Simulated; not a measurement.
AlAs (started from an entry of an open crystallographic database), relaxed with r2SCAN, was run under altered settings. All numbers are computed, without spin polarisation but where a row says otherwise.

```xyz
2
Lattice="0.0000 2.8389 2.8389 2.8389 0.0000 2.8389 2.8389 2.8389 0.0000" Properties=species:S:1:pos:R:3 pbc="T T T"
Al    0.0000    0.0000    0.0000
As    1.4195    1.4195    1.4195
```

The base run's other keys:
```yaml
kpoints:
  mp_grid: { grid: [4, 4, 4] }
hamiltonian:
  xc: hse06
scf:
  occupations: { method: fixed }
  n_extra_bands: 4
```

It takes 12 iterations with 893 plane waves at 420 eV and 8 k points, and leaves a mean stress of +0.47 GPa. The gap over this mesh is 2.104 eV.

Outcomes, with energy and stress as changes against the base:
```
                                 setting    outcome  ΔF (meV/atom)  Δ mean stress (GPa)  gap on the mesh (eV)  iterations
  PBE hybrid, exx coeff 0.75, unscreened  converged              –                 -3.2                 5.646          15
PBE hybrid, exx coeff 1.0, omega 0.5 1/Å  converged              –                 -2.0                 2.643          18
                      hamiltonian.xc: hf  converged              –                 +2.8                 7.492          19
   PBE hybrid, exx coeff 0.1, unscreened  converged              –                 +1.0                 1.966          10
magnetization.initial_magnetization: 6.0    refused              –                    –                     –           –
                        basis.ecutwfc: 0    refused              –                    –                     –           –
```
A dash marks a value that wasn't obtained or can't be compared. Stress is positive in compression.

- PBE hybrid, exx coeff 0.75, unscreened. That is 75 % exact exchange, at all ranges, against HSE06's 25 % screened at 0.208 1/Å. The mean stress moves by -3.2 GPa and the gap on the mesh by +3.542 eV (to 5.646). Totals of different functionals aren't comparable.
- PBE hybrid, exx coeff 1.0, omega 0.5 1/Å. That is 100 % exact exchange, screened with ω = 0.5 1/Å, against HSE06's 25 % screened at 0.208 1/Å. The mean stress moves by -2.0 GPa and the gap on the mesh by +0.539 eV (to 2.643). Totals of different functionals aren't comparable.
- hamiltonian.xc: hf. The mean stress moves by +2.8 GPa and the gap on the mesh by +5.388 eV (to 7.492). It's another functional on the same cell, so totals aren't comparable.
- PBE hybrid, exx coeff 0.1, unscreened. That is 10 % exact exchange, at all ranges, against HSE06's 25 % screened at 0.208 1/Å. The mean stress moves by +1.0 GPa and the gap on the mesh by -0.137 eV (to 1.966). Totals of different functionals aren't comparable.
- magnetization.initial_magnetization: 6.0. It is rejected at once. Error: inconsistent input (scf.occupations.method, magnetization): a σ = 0 step fill (method: fixed, or a smearing width below the step floor) with no hard lock on the total moment puts the same N_el/2 bands in each spin channel, which gives a total moment of zero, but the starting moments sum to +6.0000 μB […]
- basis.ecutwfc: 0. The input is refused before any iteration. Error: invalid value for `basis.ecutwfc`: must be finite and > 0; got 0 eV

The runs are scalar-relativistic, without spin-orbit coupling.

The program warns that its thresholds are loose for a hybrid's stress.

The meshes of the hybrids are coarse, so their gaps aren't converged to the digits shown.
